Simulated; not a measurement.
Space group Pnnm (No. 58). a = 4.270 Å, b = 4.709 Å, c = 2.816 Å, α = 90.00°, β = 90.00°, γ = 90.00°
```
atom site symmetry x y z
  Fe    4g       ..m  0.2504  0.6562  0.0000
   C    2a     ..2/m  0.0000  0.0000  0.0000
```

Equation of state of this Fe2C structure (not necessarily the ground state), with shape and atoms relaxed at each volume where symmetry leaves them free. It has no gap at any of these volumes. The calculation used DFT PBE, scalar-relativistic, plane waves, PAW.

Cutoff 420 eV; k points 8×8×12 on the computed 6-atom cell (Γ-centred); Gaussian smearing, width 0.10 eV; collinear spin.

```json
{"V (Å³/atom)": "8.303", "E − E(largest V) (meV/atom)": "64.20", "P (GPa)": "38.65"}
{"V (Å³/atom)": "8.586", "E − E(largest V) (meV/atom)": "7.39", "P (GPa)": "26.09"}
{"V (Å³/atom)": "8.869", "E − E(largest V) (meV/atom)": "-29.08", "P (GPa)": "15.85"}
{"V (Å³/atom)": "9.152", "E − E(largest V) (meV/atom)": "-49.25", "P (GPa)": "7.28"}
{"V (Å³/atom)": "9.435", "E − E(largest V) (meV/atom)": "-55.45", "P (GPa)": "-0.02"}
{"V (Å³/atom)": "9.718", "E − E(largest V) (meV/atom)": "-49.78", "P (GPa)": "-6.28"}
{"V (Å³/atom)": "10.001", "E − E(largest V) (meV/atom)": "-33.93", "P (GPa)": "-11.51"}
{"V (Å³/atom)": "10.378", "E − E(largest V) (meV/atom)": "0.00", "P (GPa)": "-17.18"}
```

Problem. Fit a third-order Birch–Murnaghan equation to E(V).

Solution. V0 = 9.43 Å³/atom, B0 = 223 GPa, B0' = 4.6.

Only parallel moments were tried here.

Cost: 8 runs of about 34 core-minutes in all, on Arm Neoverse V2 (shared hosts).